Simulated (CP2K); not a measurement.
A run of CP2K 2026.2 is set up as follows.

File wc_charges.inp:

```
&GLOBAL
  PROJECT wc_charges
  RUN_TYPE ENERGY_FORCE
  PRINT_LEVEL LOW
&END GLOBAL
&FORCE_EVAL
  METHOD QS
  STRESS_TENSOR ANALYTICAL
  &DFT
    BASIS_SET_FILE_NAME BASIS_MOLOPT
    POTENTIAL_FILE_NAME GTH_POTENTIALS
    &MGRID
      CUTOFF 450
      REL_CUTOFF 60
      NGRIDS 5
    &END MGRID
    &QS
      METHOD GPW
      EPS_DEFAULT 1.0E-10
    &END QS
    &KPOINTS
      SCHEME MONKHORST-PACK 10 10 9
      GAMMA_CENTERED T
      SYMMETRY T
      SYMMETRY_BACKEND SPGLIB
    &END KPOINTS
    &SCF
      SCF_GUESS ATOMIC
      EPS_SCF 1.0E-6
      MAX_SCF 100
      ADDED_MOS 5
      CHOLESKY OFF
      EPS_EIGVAL 1.0E-7
      &DIAGONALIZATION ON
        ALGORITHM STANDARD
      &END DIAGONALIZATION
      &MIXING ON
        METHOD BROYDEN_MIXING
        ALPHA 0.4
        BETA 1.5
        NBUFFER 8
      &END MIXING
      &SMEAR ON
        METHOD FERMI_DIRAC
        ELECTRONIC_TEMPERATURE [K] 580.226
      &END SMEAR
    &END SCF
    &XC
      &XC_FUNCTIONAL PBE
      &END XC_FUNCTIONAL
    &END XC
    &PRINT
      &KPOINTS ON
      &END KPOINTS
      &MULLIKEN ON
      &END MULLIKEN
      &MO ON
        ENERGIES T
        OCCUPATION_NUMBERS T
        &EACH
          QS_SCF 0
        &END EACH
        ADD_LAST NUMERIC
      &END MO
      &LOWDIN ON
      &END LOWDIN
      &HIRSHFELD ON
        SHAPE_FUNCTION DENSITY
      &END HIRSHFELD
      &VORONOI ON
        VORONOI_RADII UNITY
      &END VORONOI
      &E_DENSITY_CUBE ON
        STRIDE 1
      &END E_DENSITY_CUBE
      &V_HARTREE_CUBE ON
        STRIDE 1
      &END V_HARTREE_CUBE
      &ELF_CUBE ON
        STRIDE 1
      &END ELF_CUBE
    &END PRINT
  &END DFT
  &SUBSYS
    &CELL
      A 2.9065000000 0.0000000000 0.0000000000
      B -1.4532500000 2.5171028361 0.0000000000
      C 0.0000000000 0.0000000000 2.8366000000
      PERIODIC XYZ
    &END CELL
    &COORD
      SCALED
      W   0.0000000000 0.0000000000 0.0000000000
      C   0.6666666667 0.3333333333 0.5000000000
    &END COORD
    &KIND W
      BASIS_SET SZV-MOLOPT-SR-GTH-q14
      POTENTIAL GTH-PBE-q14
    &END KIND
    &KIND C
      BASIS_SET SZV-MOLOPT-SR-GTH-q4
      POTENTIAL GTH-PBE-q4
    &END KIND
    &PRINT
      &ATOMIC_COORDINATES ON
      &END ATOMIC_COORDINATES
      &CELL ON
      &END CELL
    &END PRINT
  &END SUBSYS
  &PRINT
    &FORCES ON
    &END FORCES
    &STRESS_TENSOR ON
    &END STRESS_TENSOR
  &END PRINT
&END FORCE_EVAL
```

Potentials or basis: GTH_POTENTIALS W GTH-PBE-q14, C GTH-PBE-q4; SZV-MOLOPT-SR-GTH basis.

Launch:

```sh
$ OMP_NUM_THREADS=1 cp2k.psmp -i wc_charges.inp -o wc_charges.out
```

(1) Predict the Mulliken charges.

(2) Predict the Hirshfeld charges.

(3) Estimate the Voronoi charges.

(4) Estimate the band gap on the k mesh.

Results:

(1) W +0.32; C -0.32 e.

(2) W +0.26; C -0.26 e.

(3) W +1.61; C -1.61 e.

(4) none (metal or under the smearing width).

Caveat: a minimal basis gives rough bond lengths, pressures and levels; the basis of atomic orbitals isn't converged, which shifts pressures, moduli and gaps.

Run time: the CP2K run behind this (2 atoms in its input) took 26 s on one thread of Arm Neoverse V1. The host was shared with other jobs, which can slow a run.
